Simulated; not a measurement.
## Field gradients at the nuclei in ThTi₂O₆

The cell is a structure deposited in the COD, its atoms then relaxed with PBE in this cell.

Space group C2/c (No. 15); a = 10.7990, b = 8.5700, c = 5.1920 Å, β = 115.29°.

```csv
site,Wyckoff,site symmetry,x,y,z
Th,4e,2,0.5000,0.6884,0.7500
Ti,8f,1,0.2705,0.0819,0.5623
O7,8f,1,0.3622,0.0903,0.9718
O11,8f,1,0.8636,0.9591,0.8455
O15,8f,1,0.6395,0.7581,0.5308
```

One atom of each set is listed; the run and its k-mesh use a cell of 18 atoms with edges of 6.89, 6.89, 5.19 Å.

Method: Kohn–Sham DFT, PBE, plane waves and PAW, scalar-relativistic, 420 eV cutoff, Γ-centred 4×4×5 k-points, Fermi–Dirac smearing 0.02 eV.

V_zz is the principal component of the electric field gradient with the largest magnitude, η = (V_xx − V_yy)/V_zz and C_Q = eQV_zz/h. ν_Q = 3|C_Q|/[2I(2I − 1)].

⁴⁹Ti: I = 7/2, Q = 247.0 mb; O-17: I = 5/2, Q = -25.58 mb. Quadrupole moments are those of Pyykkö's year-2017 table.

(1) What field gradients does the calculation give at each kind of site?

Results:

(1) 

| site | atoms | first shell | C_Q (MHz) | η | ν_Q (MHz) |
| --- | --- | --- | --- | --- | --- |
| Ti | 4 | 6 O at 1.86–2.03 Å | -17.7 | 0.80 | 1.27 |
| O7 | 4 | 2 Ti at 1.93–1.94 Å, angle 99°; also 1 Th at 2.46 Å | -1.03 | 0.29 | 0.155 |
| O11 | 4 | 2 Ti at 2.01–2.02 Å, 1 Th at 2.35 Å; also 1 Th at 2.63 Å | -0.574 | 0.61 | 0.086 |
| O15 | 4 | 2 Ti at 1.86–2.03 Å, 1 Th at 2.32 Å | -0.971 | 0.43 | 0.146 |

Th has no stable isotope with a ground-state quadrupole moment in the table, so these sites are left out.

At this cell the principal stresses reach 5 GPa in size with PBE, which can matter for small gradients. Without spin–orbit coupling the gradients at and beside Th can be off by some per cent, at some sites by more.

The relaxation (6 steps) took 2.9 min of wall time (2.9 min of CPU time) and 0.94 GiB at its peak, on 1 thread of Intel Xeon Platinum 8559C (Emerald Rapids) (x86_64; 90 cores open to the job, memory cap 3.0 GiB, no GPU), a shared host with a load of 0.9 a core.
